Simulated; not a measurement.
The system is VRu.

```
Ru V
1.0
     2.99000    0.00000    0.00000
     0.00000    2.99000    0.00000
     0.00000    0.00000    2.99000
Ru V
1 1
Cartesian
  0.0000 0.0000 0.0000
  1.4950 1.4950 1.4950
```

Base run:

| Property | Result |
| --- | --- |
| Program | unnamed code |
| Functional | PBEsol |
| Potentials or basis | built-in PAW |
| Cutoff | 420 eV (not typed: the program's choice for these potentials) |
| k mesh | 8 × 8 × 8 |
| Occupations | fermi-dirac, width 0.05 eV |
| Spin | collinear spin, ferromagnetic start |
| Starting moments | [2.0, 4.0] μB |
| Fixed moment | 6 μB |

Its results: pressure 52.9 GPa; site moments Ru +2.31; V +2.59 μB.

The run is repeated on the same cell with these changes: fixed moment from 6 μB to 3 μB; moments at the start from [2.0, 4.0] to [1.0, 2.0]. What comes out?

Pressure 10.9 GPa; site moments Ru +0.87; V +1.61 μB.

Caveats: the total moment is fixed, so each spin has its own Fermi level; the PAW data sets come from PBE, with cores solved anew for the run's functional, which leaves a small shift of forces and pressure; the thresholds are loose for stress; the pressure on the cell as given is tens of GPa (some runs).

Run times: of two timed runs behind this (PBEsol single point; inputs of 2 atoms), the shorter took 0.79 s of wall time and the longer 0.84 s, on 2 threads of AMD EPYC 9R45 (Zen 5). The hosts were shared with other jobs. The program was a development build.
